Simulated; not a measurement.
## Property card for MnPt$_{3}$

Computed with an electronic-structure code, DFT PBEsol, scalar-relativistic, plane waves, PAW.

Plane waves to 420 eV, a k mesh through Γ of 12×12×12 on the computed 4-atom cell and Gaussian smearing (0.10 eV); collinear spin from starting moments 4.07 0.17 0.17 0.17 μB.

The structure is relaxed at this level of theory with its symmetry kept. Whether it is the stable form of this composition wasn't checked.

```xyz
4
Lattice="3.8731 0.0000 0.0000 0.0000 3.8731 0.0000 0.0000 0.0000 3.8731" Properties=species:S:1:pos:R:3 pbc="T T T"
Mn    0.0000    0.0000    0.0000
Pt    0.0000    1.9365    1.9365
Pt    1.9365    0.0000    1.9365
Pt    1.9365    1.9365    0.0000
```

- Space group: Pm-3m (No. 221)
- Volume per atom: 14.52 Å³
- Formation energy from the elements' standard states (uncorrected): -0.294 eV/atom
- Kohn–Sham band gap: none (metal)
- Density of states at the Fermi level: 3.14 states/eV per cell
- Löwdin character within 0.5 eV of the Fermi level: Pt 5d 73 %, Mn 3d 19 %
- Bulk modulus: 252 GPa
- Its pressure derivative: 5.1
- Bader charges (e): Mn (1 in the cell) 0.99, Pt (3 in the cell) -0.33
- Total moment: 4.18 μB per cell
- Site moments (μB; atoms counted from 1 over the whole cell): Mn (atom 1) 3.70, Pt (atom 2) 0.15, Pt (atom 3) 0.15, Pt (atom 4) 0.15

Spin-orbit coupling is left out, which matters for the bands of heavy elements.

Only this magnetic start was tried.

Timing: 8 of the runs behind this needed 1.6 s to 3.1 min of wall time each (median 43 s), on 1 to 8 threads of Intel Xeon Platinum 8259CL (Skylake/Cascade Lake), where recorded. For example: PBEsol single point (4 runs), 39 to 44 s each on one thread; PBEsol cell relaxation, 3.1 min on one thread. This isn't a like-for-like benchmark. Some hosts were shared with other jobs. The program was a development build.
